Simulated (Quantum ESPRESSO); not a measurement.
NbB2: equation of state with PBEsol

NbB2:

```xyz
3
Lattice="3.0860 0.0000 0.0000 -1.5430 2.6726 0.0000 0.0000 0.0000 3.3060" Properties=species:S:1:pos:R:3 pbc="T T T"
Nb    0.0000    0.0000    0.0000
B     1.5430    0.8909    1.6530
B     0.0000    1.7817    1.6530
```

```
Program             : Quantum ESPRESSO 7.5
Task                : equation of state
Functional          : PBEsol
Potentials or basis : PseudoDojo 0.4.1 SR PBEsol standard
Cutoff              : 1116 eV
Density cutoff      : 4463 eV
k mesh              : 10 × 10 × 8
Occupations         : fermi-dirac, width 0.05 eV
Spin                : no spin polarisation
Mixing beta         : 0.5
Most SCF iterations : 120
SCF threshold       : 6e-10 Ry
```

- Equilibrium volume: 9.12 Å³/atom
- Bulk modulus at fixed shape and positions: 301 GPa
- Pressure derivative of the bulk modulus: 4.0

Energy against volume, from the lowest point:
```
volume (Å³/atom)  energy (meV/atom)
           8.543              38.11
           8.725              17.21
           8.907               4.77
           9.089               0.00
           9.271               2.17
           9.452              10.63
           9.634              24.79
```

All runs of the series together: 2.6 min on 1 thread of Intel(R) Xeon(R) CPU @ 2.60GHz (Ice Lake) (shared host).

Caveat: the cell was scaled at fixed shape and fractional positions, which overstates the stiffness of a crystal with free parameters, most of all of layers and chains.
